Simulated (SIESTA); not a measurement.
# HfN (Fm-3m) in SIESTA: notebook, part 2 of 2

SIESTA 5.4.2. Earlier steps stand in the parts before.

**7. Single point, LDA, 11.48 Å³/atom**

HfN.fdf

```
SystemName                      HfN
SystemLabel                     HfN
NumberOfSpecies                 2
NumberOfAtoms                   2
%block ChemicalSpeciesLabel
  1  72 Hf
  2   7 N
%endblock ChemicalSpeciesLabel

LatticeConstant                 1.0 Ang
%block LatticeVectors
     0.0000000000     2.2560000000     2.2560000000
     2.2560000000     0.0000000000     2.2560000000
     2.2560000000     2.2560000000     0.0000000000
%endblock LatticeVectors
AtomicCoordinatesFormat         Fractional
%block AtomicCoordinatesAndAtomicSpecies
     0.0000000000     0.0000000000     0.0000000000  1  Hf
     0.5000000000     0.5000000000     0.5000000000  2  N
%endblock AtomicCoordinatesAndAtomicSpecies

%block kgrid.MonkhorstPack
   10   0   0  0.0
    0  10   0  0.0
    0   0  10  0.0
%endblock kgrid.MonkhorstPack
XC.Functional                   LDA
XC.Authors                      PW92
PAO.BasisSize                   DZP
PAO.EnergyShift                 0.003 Ry
Mesh.Cutoff                     800 Ry
OccupationFunction              FD
ElectronicTemperature           0.05 eV
MaxSCFIterations                120
SCF.MustConverge                false
SCF.Mixer.Method                Pulay
SCF.Mixer.Weight                0.25
SCF.Mixer.History               8
SCF.DM.Tolerance                5.0e-05
SCF.H.Tolerance                 1.0e-03 eV
WriteForces                     true
Charge.Mulliken                 end
%block PAO.Basis
  Hf 5
  n=5 0 2
    3.241 0.000
  n=6 0 2
    8.098 0.000
  n=5 1 2
    3.929 0.000
  n=6 1 1
    8.098
  n=5 2 2
    7.811 0.000
%endblock PAO.Basis
```

On the command line:

```
$ siesta HfN.fdf > HfN.out 2>&1
```

It converged, with:

```yaml
Free_energy: -1821.4899 eV
Pressure: -6.6 GPa
Band_gap_on_the_k_mesh: none (metal or under the smearing width)
```

Caveat: short orbitals over semicore shells can move pressures by several GPa; the basis of atomic orbitals isn't converged, which shifts pressures, moduli and gaps.

**8. Single point, LDA, 11.71 Å³/atom**

HfN.fdf: that of step 7 with these lines changed.

```diff
@@ -11,5 +11,5 @@
 %block LatticeVectors
-     0.0000000000     2.2560000000     2.2560000000
-     2.2560000000     0.0000000000     2.2560000000
-     2.2560000000     2.2560000000     0.0000000000
+     0.0000000000     2.2709408328     2.2709408328
+     2.2709408328     0.0000000000     2.2709408328
+     2.2709408328     2.2709408328     0.0000000000
 %endblock LatticeVectors
```

On the command line:

```
$ siesta < HfN.fdf > HfN.out 2>&1
```

Results (log left out):

```yaml
Free_energy: -1821.4632 eV
Pressure: -12.0 GPa
Band_gap_on_the_k_mesh: none (metal or under the smearing width)
```

Caveat: short orbitals over semicore shells can move pressures by several GPa; the basis of atomic orbitals isn't converged, which shifts pressures, moduli and gaps.

**9. Single point, LDA, 11.94 Å³/atom**

HfN.fdf: that of step 8 with these lines changed.

```diff
@@ -11,5 +11,5 @@
 %block LatticeVectors
-     0.0000000000     2.2709408328     2.2709408328
-     2.2709408328     0.0000000000     2.2709408328
-     2.2709408328     2.2709408328     0.0000000000
+     0.0000000000     2.2856876150     2.2856876150
+     2.2856876150     0.0000000000     2.2856876150
+     2.2856876150     2.2856876150     0.0000000000
 %endblock LatticeVectors
```

Potentials or basis: PseudoDojo 0.4 standard (LDA files), DZP (energy shift 0.003 Ry; two zetas on semicore shells).

On the command line:

```
$ siesta HfN.fdf > HfN.out 2>&1
```

It converged, with:

| Quantity | Value |
| --- | --- |
| Free energy | -1821.4221 eV |
| Pressure | -16.6 GPa |
| Band gap on the k mesh | none (metal or under the smearing width) |

Caveat: short orbitals over semicore shells can move pressures by several GPa; the basis of atomic orbitals isn't converged, which shifts pressures, moduli and gaps.

**10. Single point, LDA, 12.17 Å³/atom**

HfN.fdf: that of step 9 with these lines changed.

```diff
@@ -11,5 +11,5 @@
 %block LatticeVectors
-     0.0000000000     2.2856876150     2.2856876150
-     2.2856876150     0.0000000000     2.2856876150
-     2.2856876150     2.2856876150     0.0000000000
+     0.0000000000     2.3002465274     2.3002465274
+     2.3002465274     0.0000000000     2.3002465274
+     2.3002465274     2.3002465274     0.0000000000
 %endblock LatticeVectors
```

On the command line:

```
$ siesta < HfN.fdf > HfN.out 2>&1
```

It converged, with:

* Free energy: -1821.3686 eV
* Pressure: -20.8 GPa
* Band gap on the k mesh: none (metal or under the smearing width)

Caveat: short orbitals over semicore shells can move pressures by several GPa; the basis of atomic orbitals isn't converged, which shifts pressures, moduli and gaps.

**11. Equation of state, LDA**

This step only gathers the single runs of the series.

What came out:

* Equilibrium volume: 11.23 Å³/atom
* Bulk modulus: 310 GPa
* Pressure derivative of the bulk modulus: 4.5 (rough: it moves with the points fitted)

Energy against volume, from the lowest point:
```csv
volume (Å³/atom),energy (meV/atom)
10.793,17.41
11.023,3.74
11.252,0.00
11.482,5.22
11.712,18.57
11.941,39.11
12.171,65.86
```

Caveat: short orbitals over semicore shells can move pressures by several GPa; the basis of atomic orbitals isn't converged, which shifts pressures, moduli and gaps. LDA usually gives volumes a few per cent too small.

**12. The runs side by side**

```tsv
task	level	potentials or basis	gap on the mesh (eV)	pressure (GPa)
band structure	PBE	PseudoDojo 0.4 standard (PBE files), DZP (energy shift 0.003 Ry; two zetas on semicore shells)	none	10.3
band structure	LDA	PseudoDojo 0.4 standard (LDA files), DZP (energy shift 0.003 Ry; two zetas on semicore shells)	none	-6.6
equation of state	LDA	PseudoDojo 0.4 standard (LDA files), DZP (energy shift 0.003 Ry; two zetas on semicore shells)	-	-
```

Alike in all rows: no spin polarisation; cell as given; k mesh 10 × 10 × 10; smearing fermi-dirac 0.05 eV; grid cutoff 800 Ry; energy shift 0.003 Ry.

Caveats: short orbitals over semicore shells can move pressures by several GPa; the basis of atomic orbitals isn't converged, which shifts pressures, moduli and gaps; spin-orbit coupling is left out, which moves the levels of the heavy elements (some runs).

Absolute energies hang on the potentials; compare differences alone.
